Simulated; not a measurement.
TiSi:

```
CELL_PARAMETERS angstrom
3.79895 0.00000 0.00000
0.00000 1.80670 2.13948
0.00000 -1.80670 2.13948
ATOMIC_POSITIONS crystal
Ti 0.00000 0.04484 0.04484
Si 0.50000 0.55666 0.55666
```

The cell comes from a database or a generator and needn't be the stable form of this composition.

Base run:

- Program: an electronic-structure code
- Functional: PBEsol
- Potentials or basis: built-in PAW
- Cutoff: 420 eV
- Density cutoff: 1680 eV
- k mesh: 7 × 10 × 10
- Occupations: fermi-dirac, width 0.05 eV
- Spin: no spin polarisation
- Hubbard terms: Ti d U = 8 eV

Its results: band gap on the k mesh none (metal or under the smearing width); pressure 17.8 GPa; largest force 0.120 eV/Å.

The run is repeated on the same cell with these changes: hubbard terms from Ti d U = 8 eV to Ti d U = 1 eV. What comes out?

Band gap on the k mesh none (metal or under the smearing width); pressure -3.2 GPa; largest force 0.045 eV/Å.

Caveats: U without spin polarisation on a metal has little footing; the PAW data sets come from PBE, with cores solved anew for the run's functional, which leaves a small shift of forces and pressure; the U is typed as a test and isn't derived for this compound.

Not every run made on this cell is shown here.

Wall time of the runs with 2 atoms in the input: PBEsol+U band structure, 5.9 s on 2 threads of Arm Neoverse V2; PBEsol+U single point, 6.6 s on 2 threads of Arm Neoverse V1. Each time covers all that its run computed. The hosts were shared, and the program was a development build.
